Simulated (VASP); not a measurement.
# Transport in the constant relaxation-time approximation: SERTA without the electron-phonon potential

SERTA takes scattering from computed electron-phonon couplings, which an earlier supercell calculation has to supply.

Each of these inputs has this fault, where another one for the same material works.

| Material | Functional | What happens |
|---|---|---|
| MgO, Fm-3m (no. 225) | LDA | stops |
| SnSe₂, P-3m1 (no. 164) | PBE | stops |
| PbS, Fm-3m (no. 225) | PBE | stops |
| PbTe, Fm-3m (no. 225) | LDA | stops |
| Rh, Fm-3m (no. 225) | LDA | stops |
| TiCo, Pm-3m (no. 221) | PBEsol | stops |
| HfO₂, Fm-3m (no. 225) | PBEsol | stops |
| Sn, I4_1/amd (no. 141) | PBE | stops |

VASP's message: «Failed to open phelel_params.hdf5. Please check if the file is present in the current path».

The input for MgO that works:

INCAR:
```
SYSTEM = MgO
PREC = Accurate
ENCUT = 520
EDIFF = 1E-8
LREAL = .False.
LASPH = .True.
LWAVE = .False.
LCHARG = .False.
ALGO = Normal
NELM = 100
ISMEAR = 0
SIGMA = 0.01
EFERMI = MIDGAP
GGA = CA
ELPH_MODE = TRANSPORT
ELPH_SCATTERING_APPROX = CRTA
TRANSPORT_RELAXATION_TIME = 1E-14
ELPH_ISMEAR = -24
ELPH_SELFEN_TEMPS = 300 500 700 900
ELPH_SELFEN_CARRIER_DEN = -1e21 -1e20 -1e19 1e19 1e20 1e21
TRANSPORT_NEDOS = 2001
ELPH_FERMI_NEDOS = 2001
KPAR = 4
ELPH_NBANDS = 12
```

KPOINTS:
```
Automatic mesh
0
Gamma
  8 8 8
  0 0 0
```

KPOINTS_ELPH:
```
Automatic mesh
0
Gamma
  26 26 26
  0 0 0
```

POSCAR:
```
MgO
1.0
    0.0000000000      2.0970013927      2.0970013927
    2.0970013927      0.0000000000      2.0970013927
    2.0970013927      2.0970013927      0.0000000000
Mg O
1 1
Direct
    0.0000000000      0.0000000000      0.0000000000
    0.5000000000      0.5000000000      0.5000000000
```

Commands:
```
cat potpaw_LDA.64/Mg/POTCAR potpaw_LDA.64/O/POTCAR > POTCAR
mpirun -np 4 vasp_std > vasp.out
```

Changes against the working input:
```
- ELPH_SCATTERING_APPROX = CRTA
+ ELPH_SCATTERING_APPROX = SERTA
```

Cost: 24 timed runs behind this (8 unconverged or failed) lasted 6.9 s to 97 min of wall time each (median 42 s), on 4 MPI ranks of various Intel Xeon processors. Of these: LDA relaxation (3 runs), 13 to 84 min each; PBEsol relaxation (2 runs, 2 to 3 atoms), 24 to 46 min each; PBE relaxation (3 runs, 2 to 3 atoms), 41 to 97 min each. This isn't a like-for-like benchmark. The hosts were shared with other jobs, which can slow a run.
